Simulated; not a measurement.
Working through a conversion between chain and input file of Ta2GaCo3, space group P6_3/mmc

Program: an electronic-structure code through its Python package.

Input file `ta2gaco3.yaml`:
```yaml
crystal:
  lattice:
    - [4.90099, 0.0, 0.0]
    - [-2.450495, 4.244382, 0.0]
    - [0.0, 0.0, 7.630064]
  atoms:
    - { symbol: Ta, position: [0.666667, 0.333333, 0.939362] }
    - { symbol: Ta, position: [0.333333, 0.666667, 0.060638] }
    - { symbol: Ta, position: [0.333333, 0.666667, 0.439362] }
    - { symbol: Ta, position: [0.666667, 0.333333, 0.560638] }
    - { symbol: Ga, position: [0.0, 0.0, 0.0] }
    - { symbol: Ga, position: [0.0, 0.0, 0.5] }
    - { symbol: Co, position: [0.172596, 0.345192, 0.75], spin: 2.5 }
    - { symbol: Co, position: [0.654808, 0.827404, 0.75], spin: 2.5 }
    - { symbol: Co, position: [0.172596, 0.827404, 0.75], spin: 2.5 }
    - { symbol: Co, position: [0.827404, 0.654808, 0.25], spin: 2.5 }
    - { symbol: Co, position: [0.345192, 0.172596, 0.25], spin: 2.5 }
    - { symbol: Co, position: [0.827404, 0.172596, 0.25], spin: 2.5 }
magnetization:
  spin_polarized: true
kpoints:
  mp_grid: { kspacing: 0.3 }
hamiltonian:
  xc: pbe
scf:
  occupations: { method: fermi_dirac, width: 0.1 }
output:
  forces: true
  stress: true
relax:
  f_tol: 0.01
```

Notebook, run cell by cell (the value of a cell's last expression is shown):

In [1]:
```python
import dft as az
```

In [2]:
```python
calculation = az.Calculation.from_yaml("ta2gaco3.yaml")
print(calculation.to_python())
```
```text
(
    az.Lattice.of(((4.90099, 0.0, 0.0), (-2.450495, 4.244382, 0.0), (0.0, 0.0, 7.630064)))
    .atom("Ta", (0.666667, 0.333333, 0.939362))
    .atom("Ta", (0.333333, 0.666667, 0.060638))
    .atom("Ta", (0.333333, 0.666667, 0.439362))
    .atom("Ta", (0.666667, 0.333333, 0.560638))
    .atom("Ga", (0.0, 0.0, 0.0))
    .atom("Ga", (0.0, 0.0, 0.5))
    .atom("Co", (0.172596, 0.345192, 0.75), moment=2.5)
    .atom("Co", (0.654808, 0.827404, 0.75), moment=2.5)
    .atom("Co", (0.172596, 0.827404, 0.75), moment=2.5)
    .atom("Co", (0.827404, 0.654808, 0.25), moment=2.5)
    .atom("Co", (0.345192, 0.172596, 0.25), moment=2.5)
    .atom("Co", (0.827404, 0.172596, 0.25), moment=2.5)
    .calculation()
    .kpoints(spacing=0.3)
    .functional("pbe")
    .spin("collinear")
    .occupations(method="fermi_dirac", width=0.1)
    .relax(force_tolerance=0.01)
    .forces()
    .stress()
)
```

The input is only written out: it wasn't run, and its settings aren't tested. The structure comes from a database and needn't be a stable phase.

Timing: the run behind this (12 atoms in its input) took 0.3 s of wall time on one thread of Intel Xeon 6975P-C (Granite Rapids). The host was shared with other jobs. The program was a development build.
